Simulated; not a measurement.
**SrHI: from a migration barrier to a jump rate**

These are results of DFT PBE+D3(BJ), scalar-relativistic, plane waves, PAW, not measurements. Cutoff 420 eV, Γ-centred 4×4×4 k-points, Gaussian smearing of 0.05 eV. No spin polarisation.

In a supercell of 24 sites an atom of I jumps into a neighbouring I vacancy, a = 4.06 Å from site to site in the perfect crystal, with a cell charge of +1 (uniform background, no finite-size correction). The half-way point, relaxed in its symmetry, lies 0.791 eV above the relaxed vacancy. Take it as the barrier; the order of the saddle wasn't checked, and the cell is small.

Q: With an assumed attempt frequency of 10¹³ s⁻¹, how often does the jump happen, and how fast does the vacancy diffuse?

A: Transition-state theory gives Γ = ν exp(−E/k_BT), and one such jump direction contributes Γa²/6 to the vacancy's diffusion coefficient averaged over directions:

| T (K) | E/k_BT | Γ (1/s) | Γa²/6 (cm²/s) |
| --- | --- | --- | --- |
| 300 | 30.6 | 5.1 × 10^-1 | 1.4 × 10^-16 |
| 600 | 15.3 | 2.3 × 10^6 | 6.2 × 10^-10 |
| 1000 | 9.2 | 1.0 × 10^9 | 2.8 × 10^-7 |
| 1500 | 6.1 | 2.2 × 10^10 | 6.0 × 10^-6 |

The rate reaches one jump a second at T = E/(k_B ln 10¹³) = 307 K. The number of equivalent jumps multiplies D if they link up through the crystal; a hop between two sites alone gives no long-range diffusion, which then waits on a higher barrier. In either case the atoms' own diffusion carries the vacancy concentration and a correlation factor besides. Rows above the melting point are formal, and so are rows where E/k_BT falls under about 3, since the theory needs rare jumps.

Q: How much does an error of 0.1 eV in the barrier matter?

A: It multiplies the rate by exp(0.1 eV/k_BT): 48 at 300 K and 3.2 at 1000 K, more than the usual doubt about ν at low temperature.

Cost: 2 runs of about 13 core-minutes in all, on Intel Xeon Platinum 8488C (Sapphire Rapids) (shared hosts).